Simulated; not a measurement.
## Gradients around a point defect in Na2S with Li replacing Na

Defect: Li replacing Na, neutral cell, 24 atoms; a supercell of Na2S (antifluorite type, Fm-3m) built from a COD entry, with all atoms left at the host's positions.

```cif
data_Na15LiS8
_symmetry_space_group_name_H-M 'F-43m'
_symmetry_Int_Tables_number 216
_cell_length_a 13.0940
_cell_length_b 13.0940
_cell_length_c 13.0940
_cell_angle_alpha 90.000
_cell_angle_beta 90.000
_cell_angle_gamma 90.000
loop_
_atom_site_label
_atom_site_type_symbol
_atom_site_symmetry_multiplicity
_atom_site_Wyckoff_symbol
_atom_site_fract_x
_atom_site_fract_y
_atom_site_fract_z
Li Li 4 a 0.5000 0.0000 0.5000
Na2 Na 24 g 0.7500 0.0000 0.7500
Na8 Na 4 b 0.0000 0.5000 0.0000
Na9 Na 4 d 0.7500 0.7500 0.7500
Na10 Na 24 f 0.0000 0.7500 0.0000
Na16 Na 4 c 0.2500 0.2500 0.2500
S17 S 16 e 0.3750 0.1250 0.3750
S20 S 16 e 0.8750 0.8750 0.6250
```

One atom of each set is listed; the run and its k-mesh use a cell of 24 atoms with edges of 9.26, 9.26, 9.26 Å.

Level of theory: DFT, PBE, plane waves and PAW, scalar-relativistic, 420 eV cutoff, Γ-centred 3×3×3 k-points, Fermi–Dirac smearing 0.01 eV.

V_zz is the principal component of the electric field gradient with the largest magnitude, η = (V_xx − V_yy)/V_zz and C_Q = eQV_zz/h.

Moments used: Q(7Li) = -40.10 mb; Q(33S) = -69.40 mb; Q(23Na) = 104.0 mb.

Q: List the sites by distance from the defect with their parameters.

A: The run is not spin-polarised.

```json
{"site": "Li", "atoms alike": "1", "distance (Å)": "0.00", "V_zz (10²¹ V/m²)": "0.00", "η": "–", "C_Q (MHz)": "0"}
{"site": "S17", "atoms alike": "4", "distance (Å)": "2.83", "V_zz (10²¹ V/m²)": "1.39", "η": "0.00", "C_Q (MHz)": "-2.33"}
{"site": "Na10", "atoms alike": "6", "distance (Å)": "3.27", "V_zz (10²¹ V/m²)": "-0.051", "η": "0.58", "C_Q (MHz)": "-0.129"}
{"site": "Na2", "atoms alike": "6", "distance (Å)": "4.63", "V_zz (10²¹ V/m²)": "0.012", "η": "0.84", "C_Q (MHz)": "0.029"}
{"site": "S20", "atoms alike": "4", "distance (Å)": "5.43", "V_zz (10²¹ V/m²)": "-0.005", "η": "0.00", "C_Q (MHz)": "0.008"}
{"site": "Na9", "atoms alike": "1", "distance (Å)": "5.67", "V_zz (10²¹ V/m²)": "0.00", "η": "–", "C_Q (MHz)": "0"}
{"site": "Na16", "atoms alike": "1", "distance (Å)": "5.67", "V_zz (10²¹ V/m²)": "0.00", "η": "–", "C_Q (MHz)": "0"}
{"site": "Na8", "atoms alike": "1", "distance (Å)": "6.55", "V_zz (10²¹ V/m²)": "0.00", "η": "–", "C_Q (MHz)": "0"}
```

In the pure host every site is cubic and has no gradient, so all of these come from the defect and its images; values under about 0.05 can also be numerical noise.

The impurity has 4 S at 2.83 Å.

The defect repeats with the cell of 24 atoms, so it feels its images. Na2, S20, Na9, Na16 and Na8 lie about as near to a second image as to the first, so V_zz and η there (zeros too) aren't those beside a lone defect. The neighbours have not yet relaxed around the defect (largest force 0.35 eV/Å), and relaxing can change the values around it severalfold.

Timing: the run behind this (24 atoms in its input) took 41 s of wall time on one thread of Arm Neoverse V1. The command was `dft run input.yaml --threads 1 --pin off --max-ram 3072MiB --backend cpu --events-out ev --progress --plain --runs-dir out`. The machine was shared, so the time is rough. The program was a development build.
